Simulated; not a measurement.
# Levels at Γ against strain in AgBr

```yaml
crystal:
  lattice:
    - [0.00000, 2.88605, 2.88605]
    - [2.88605, 0.00000, 2.88605]
    - [2.88605, 2.88605, 0.00000]
  atoms:
    - { symbol: Ag, position: [0.50000, 0.50000, 0.50000] }
    - { symbol: Br, position: [0.00000, 0.00000, 0.00000] }
```

Atoms are numbered in the order listed.

The conventional cell has a = 5.772 Å, b = 5.772 Å, c = 5.772 Å, α = 90.00°, β = 90.00°, γ = 90.00°. Ag (atom 1) has 6 Br at 2.89 Å as nearest neighbours. Br (atom 2) is surrounded by 6 Ag at 2.89 Å.

The cell is COD entry 9011682, as deposited and not checked against the literature; nothing was relaxed.

Level of theory: DFT, PBEsol, all-electron LAPW, scalar-relativistic.

The runs use a Γ-centred 7×7×7 k mesh, Fermi–Dirac smearing of 0.02 eV, basis error target 0.5 meV/atom, no spin polarisation.

The strain is applied along the Cartesian axes of the cell as listed (the other components stay zero). Fractional coordinates are held (clamped ions).

The valence-band top of this crystal doesn't lie at Γ but 1.89 eV above the top filled level there.

Only quantities that a quadratic follows smoothly over the whole series are listed; rougher ones are left out.

| εxx = εyy | direct gap at Γ, from the mean of the top three filled levels (eV) | singlet less doublet of the top filled triplet at Γ (eV) |
| --- | --- | --- |
| -0.0200 | 2.541 | 0.073 |
| 0.0000 | 2.398 | 0.000 |
| 0.0100 | 2.336 | -0.037 |
| 0.0200 | 2.279 | -0.074 |

(1) Fit the series and give the slopes at zero strain.

(2) One run, at εxx = εyy = -0.0100, is withheld. Predict its row.

## Answers

(1) Least-squares fits y = p0 + p1 x + p2 x² to the rows give direct gap at Γ, from the mean of the top three filled levels (eV): p1 = -6.55, p2 = 30; singlet less doublet of the top filled triplet at Γ (eV): p1 = -3.68, p2 = -1.1. Without spin–orbit coupling the singlet lies 3b(εzz − εxx) above the doublet in the usual convention, so the shear deformation potential is b = 1.23 eV.

(2) The fits give 2.467, 0.037; the run gave 2.467, 0.037.

Time and hardware: 5 timed runs behind this (inputs of 2 atoms) took 13 to 14 s of wall time each (median 13 s), on one thread of Arm Neoverse V2. Launch command: `dft run input.yaml --threads 1 --pin off --max-ram 3072MiB --backend cpu --events-out ev --progress --plain --runs-dir out`. The hosts were shared, and the program was a development build.
